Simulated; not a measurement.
**CoCl2 (R-3m)**

Level of theory: PBE+U, U_eff = 5.0 eV (Dudarev form) on Co d, fully localised double counting, collinear spin, scalar-relativistic, 420 eV, PAW set soft_2, 6×6×6 mesh, Gaussian smearing of 0.05 eV; plane-wave PAW code unnamed.

```
CELL_PARAMETERS angstrom
1.77200 -1.02306 11.62000
-1.77200 -1.02306 11.62000
0.00000 -4.09226 11.62000
ATOMIC_POSITIONS crystal
Co 0.00000 0.00000 0.00000
Cl 0.25000 0.25000 0.87500
Cl 0.75000 0.75000 0.62500
Co 0.00000 0.00000 0.50000
Cl 0.25000 0.25000 0.37500
Cl 0.75000 0.75000 0.12500
```

The structure is that of a cell as deposited in COD, unrelaxed. The cell shown is twice the primitive one, so that more magnetic patterns fit.

Cell and atoms stay fixed. Atoms count from 1 in the text and from 0 in parts of the program's output.

Two runs on this cell converged from different starts. The ends of their outputs, energies left out (λ are the eigenvalues of a shell's occupation matrix):

Run A:

```
Magnetization: 0.0000 μB (31.0000 up, 31.0000 down)
Absolute magnetization: 3.4811 μB (∫|ρ↑−ρ↓|, with the PAW one-centre terms)
Per-site moments (μB) at R_I (Å): [(0.90720, 1.03507), (-0.03384, 1.03507), (0.03384, 1.03507), (-0.90720, 1.03507), (0.03384, 1.03507), (-0.03384, 1.03507)]
Fermi energy:    5.245606 eV
--- Forces (eV/Å), atoms counted from 1 ---
  atom   1  Co     0.00000000     0.00000000     0.00000000
  atom   2  Cl     0.00000000     0.24243052     0.97453605
  atom   3  Cl     0.00000000    -0.24243052    -0.97453605
  atom   4  Co     0.00000000     0.00000000     0.00000000
  atom   5  Cl     0.00000000     0.24243052     0.97453605
  atom   6  Cl     0.00000000    -0.24243052    -0.97453605
--- Stress (GPa, compression-positive) ---
       -3.576536       0.000000       0.000000
        0.000000      -0.534348      -1.786938
        0.000000      -1.786940      -4.144724
  P = ⅓ Tr σ = -2.7519 GPa (-27.519 kbar)
--- Löwdin populations: 6 sites ---
  site symbol       q [e]    m [muB]
     0     Co     15.9542     0.9062
     1     Cl      7.4445    -0.0469
     2     Cl      7.4445     0.0469
     3     Co     15.9542    -0.9062
     4     Cl      7.4445     0.0469
     5     Cl      7.4445    -0.0469
--- Occupation matrices: 2 shells (run DFT+U table (all-electron-ortho-atomic); ε = 6.62e-3) ---
  Co0 d_3D up     Tr n = 4.1469  λ = 0.156 0.997 0.998 0.998 0.998
  Co0 d_3D dn     Tr n = 3.2385  λ = 0.119 0.130 0.996 0.996 0.997
  Co3 d_3D up     Tr n = 3.2385  λ = 0.119 0.130 0.996 0.996 0.997
  Co3 d_3D dn     Tr n = 4.1469  λ = 0.156 0.997 0.998 0.998 0.998
```

Run B:

```
Magnetization: 0.0000 μB (31.0000 up, 31.0000 down)
Absolute magnetization: 6.0132 μB (∫|ρ↑−ρ↓|, with the PAW one-centre terms)
Per-site moments (μB) at R_I (Å): [(2.69933, 1.03507), (-0.08960, 1.03507), (0.08960, 1.03507), (-2.69933, 1.03507), (0.08960, 1.03507), (-0.08960, 1.03507)]
Fermi energy:    5.819200 eV
--- Forces (eV/Å), atoms counted from 1 ---
  atom   1  Co     0.00000000     0.00000000     0.00000000
  atom   2  Cl     0.00000000     0.00000000     0.74173713
  atom   3  Cl     0.00000000     0.00000000    -0.74173713
  atom   4  Co     0.00000000     0.00000000     0.00000000
  atom   5  Cl     0.00000000     0.00000000     0.74173713
  atom   6  Cl     0.00000000     0.00000000    -0.74173713
--- Stress (GPa, compression-positive) ---
        0.679710       0.000000       0.000000
        0.000000       0.679710       0.000000
        0.000000       0.000000      -2.302612
  P = ⅓ Tr σ = -0.3144 GPa (-3.144 kbar)
--- Löwdin populations: 6 sites ---
  site symbol       q [e]    m [muB]
     0     Co     15.8408     2.7348
     1     Cl      7.4951    -0.1277
     2     Cl      7.4951     0.1277
     3     Co     15.8408    -2.7348
     4     Cl      7.4951     0.1277
     5     Cl      7.4951    -0.1277
--- Occupation matrices: 2 shells (run DFT+U table (all-electron-ortho-atomic); ε = 2.43e-3) ---
  Co0 d_3D up     Tr n = 4.9925  λ = 0.998 0.998 0.999 0.999 0.999
  Co0 d_3D dn     Tr n = 2.2651  λ = 0.024 0.125 0.125 0.996 0.996
  Co3 d_3D up     Tr n = 2.2651  λ = 0.024 0.125 0.125 0.996 0.996
  Co3 d_3D dn     Tr n = 4.9925  λ = 0.998 0.998 0.999 0.999 0.999
```

**Question.** Which run lies higher in energy, by how much, and why?

**Answer.** Run A, by 308.1 meV/atom. Run A has 7 filled d spin orbitals, 1 more of one spin than of the other, a gap of 1.89 eV; run B has 7 d electrons in filled orbitals, 3 of them unpaired, the high-spin filling, a gap of 3.19 eV. Run A kept 4 symmetry operations, run B 12. On Co1, N↑ − N↓ is 0.91 in size in run A against 2.73 in run B: with fewer parallel spins, run A lacks part of the exchange energy behind Hund's first rule. With J = 0 the Hubbard energy is (U/2) Σ λ(1 − λ), a penalty on fractional natural occupations. The sums Σ λ(1 − λ) over the cell's shells are 0.52 for run B and 0.74 for run A, which at U/2 = 2.50 eV give 1.29 and 1.85 eV per cell. Of the difference of 1.85 eV per cell, the Hubbard term gives 0.55 eV and all other terms 1.30 eV. The other terms are taken on each state's own density, so they aren't the result of a run without U.

Every start opposed the Co moments, so their parallel order wasn't tried.

In the lower state the fixed cell carries forces up to 0.74 eV/Å; relaxing would change energies and could change the order of close states.

Run A started from: random orbitals: single harmonics, lower spin (4+3 electrons), moments Co1 1.00; Co4 -1.00 μB, occupations held for 12 iterations. Run B started from atoms, symmetry kept, no search, moments Co1 3.00; Co4 -3.00 μB. At this level the cell was started in 11 ways. Run B holds the lowest state found for this cell, which doesn't make it the ground state. U is one value of a scan, not fitted to this compound, so the states needn't resemble the real material's. Gaps are Kohn–Sham gaps over the k-mesh alone and may be smaller between its points.

Cost: 11 timed runs behind this (inputs of 6 atoms) needed 6.1 s to 5.7 min of wall time each (median 79 s), on 4 threads of Arm Neoverse V1. Launch command: `dft run input.yaml --threads 4 --pin off --max-ram 6144MiB --backend cpu --events-out ev --progress --plain --runs-dir out`. The hosts were shared, and the program was a development build.
